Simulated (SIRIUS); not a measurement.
## BeSe under changes of volume

One of the cells (16.616 Å³/atom); the others are scaled copies at fixed shape and fractional positions:

```
CELL_PARAMETERS angstrom
0.00000 2.55179 2.55179
2.55179 0.00000 2.55179
2.55179 2.55179 0.00000
ATOMIC_POSITIONS crystal
Se 0.75000 0.75000 0.75000
Be 0.00000 0.00000 0.00000
```

```yaml
Program: SIRIUS 7.12.0
Functional: PBEsol
Potentials_or_basis: PseudoDojo 0.4.1 PBEsol standard (scalar relativistic)
Cutoff: 1202 eV
Density_cutoff: 4809 eV
k_mesh: 9 × 9 × 9
Occupations: fermi-dirac, width 0.05 eV
Spin: no spin polarisation
```

| volume (Å³/atom) | energy over the lowest point (meV/atom) | pressure (GPa) | gap on the mesh (eV) |
| --- | --- | --- | --- |
| 15.313 | ? | ? | ? |
| 15.639 | 25.57 | 7.0 | 2.38 |
| 15.965 | 13.41 | 4.9 | 2.43 |
| 16.616 | 0.98 | 1.3 | 2.52 |
| 16.942 | 0.00 | -0.3 | 2.56 |
| 17.268 | 2.09 | -1.7 | 2.60 |

**Question.** What does the run at 15.313 Å³/atom give?

**Answer.** Energy over the lowest point 42.22 meV/atom; pressure 9.4 GPa; gap on the mesh 2.33 eV.

Worked out: A Birch-Murnaghan fit of order 3 (a polynomial in V^(-2/3)) to the other rows has its minimum at 16.88 Å³/atom with B0 = V·E''(V) = 80 GPa and B' = 3.9. It gives 42.23 meV/atom at 15.313 Å³/atom, against the run's 42.22, and -dE/dV = 9.4 GPa, against 9.4. A straight line through the other rows of the gap, of slope 2.22 eV per unit of ln V, extrapolates to 2.34 eV, against the run's 2.33.

Energies are extrapolated to zero smearing.

Caveats: an odd mesh through Γ misses points on the zone boundary, where band edges often lie. Spin-orbit coupling on Se is left out.

Run times: 6 timed runs behind this (PBEsol single point; inputs of 2 atoms) took 24 to 26 s of wall time each (median 26 s), on one thread of Intel Xeon Platinum 8488C (Sapphire Rapids). The hosts were shared, so the times are rough.
